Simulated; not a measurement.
I:

```xyz
4
Lattice="3.6350 -2.3950 0.0000 3.6350 2.3950 0.0000 0.0000 0.0000 9.7934" Properties=species:S:1:pos:R:3 pbc="T T T"
I     3.6350   -0.7152    3.7646
I     3.6350    1.6799    1.1321
I     3.6350    0.7152    6.0288
I     3.6350   -1.6799    8.6613
```

Base run:

```yaml
Program: an electronic-structure code
Functional: r2SCAN
Potentials_or_basis: all-electron LAPW, scalar-relativistic
Cutoff: 253 eV (chosen from the basis error)
Basis_error_allowed: 0.002 eV/atom
k_mesh: 7 × 7 × 3
Occupations: fermi-dirac, width 0.05 eV
Spin: no spin polarisation
```

Its results: band gap on the k mesh 1.60 eV, indirect (least direct gap 1.69 eV); pressure 1.2 GPa; largest force 0.635 eV/Å.

Q: After a change of settings the same cell gave: band gap on the k mesh 1.34 eV, indirect (least direct gap 1.43 eV); pressure 1.8 GPa; largest force 0.854 eV/Å. Which change was it?
A. functional from r2SCAN to PBE
B. functional from r2SCAN to LDA
C. functional from r2SCAN to PBEsol
D. functional from r2SCAN to PBEsol; basis error allowed from 0.002 eV/atom to 0.001 eV/atom

A: A.

r2SCAN gives the wider gap, since meta-GGAs in the generalised Kohn-Sham scheme recover part of the derivative discontinuity.

Caveats: spin-orbit coupling is left out, which moves the levels of the heavy elements.

Wall times with 4 atoms in the input: PBEsol single point, 29 s; LDA band structure, 37 s; PBE band structure, 38 s; PBEsol band structure, 38 s; r2SCAN band structure, 41 s. They ran on 2 threads of AMD EPYC 7R13 (Zen 3) or Intel Xeon Platinum 8259CL (Skylake/Cascade Lake). The times give a sense of scale, and aren't a controlled comparison. The hosts were shared with other jobs. The program was a development build.
